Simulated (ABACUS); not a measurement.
Runs of ABACUS 3.10.1 on HRh. Symmetry: Fm-3m, No. 225, cubic system. The conventional cell has a = 4.025 Å, b = 4.025 Å, c = 4.025 Å, α = 90.00°, β = 90.00°, γ = 90.00°. Around Rh (site symmetry m-3m) lie 6 H at 2.01 Å. H (site symmetry m-3m) has 6 Rh at 2.01 Å as nearest neighbours. The cell comes from a database or a generator and needn't be the stable form of this composition.

| task | potentials or basis | cell | gap on the mesh (eV) | pressure (GPa) | V0 of scaled cells (Å³/atom) | B0 (GPa) |
| --- | --- | --- | --- | --- | --- | --- |
| single point | PseudoDojo NC SR 0.4.1 PBE standard, TZDP LCAO (the cutoffs set its grid) | as given | none | 2.6 | - | - |
| equation of state | PseudoDojo NC SR 0.4.1 PBE standard, TZDP LCAO (the cutoffs set its grid) | as given | - | - | 8.24 | (b) |
| single point | PseudoDojo NC SR 0.4.1 PBE standard, DZP LCAO (the cutoffs set its grid) | as given | none | 4.0 | - | - |
| equation of state | PseudoDojo NC SR 0.4.1 PBE standard, DZP LCAO (the cutoffs set its grid) | as given | - | - | 8.29 | (a) |
| single point | PseudoDojo NC SR 0.4.1 PBE standard, DZP LCAO (the cutoffs set its grid) | atoms moved at random, drawn with an rms of 0.05 Å | none | 4.5 | - | - |

Alike in all rows: level PBE; no spin polarisation; k mesh 11 × 11 × 11; cutoff (eV) 1361; smearing fermi-dirac 0.05 eV.

Fill in the values left out.

(a) 228; (b) 236.

Caveats: the atomic orbitals were generated for these runs and aren't a published set; the basis of atomic orbitals isn't converged, which shifts pressures, moduli and gaps.

A k mesh can miss the band edges, and the runs leave out spin-orbit coupling on Rh.

A gap of «none» marks a metal or a gap under the smearing width.

Wall times with 2 atoms in the input: PBE single point (3 runs), 4.7 to 10 s each; PBE equation of state (2 runs), 32 to 51 s each. They ran on 4 MPI ranks of AMD EPYC 7B13 (Zen 3). Launch command: `OMP_NUM_THREADS=1 mpirun -np 4 abacus > log`. This isn't a like-for-like benchmark. The hosts were shared with other jobs, which can slow a run.
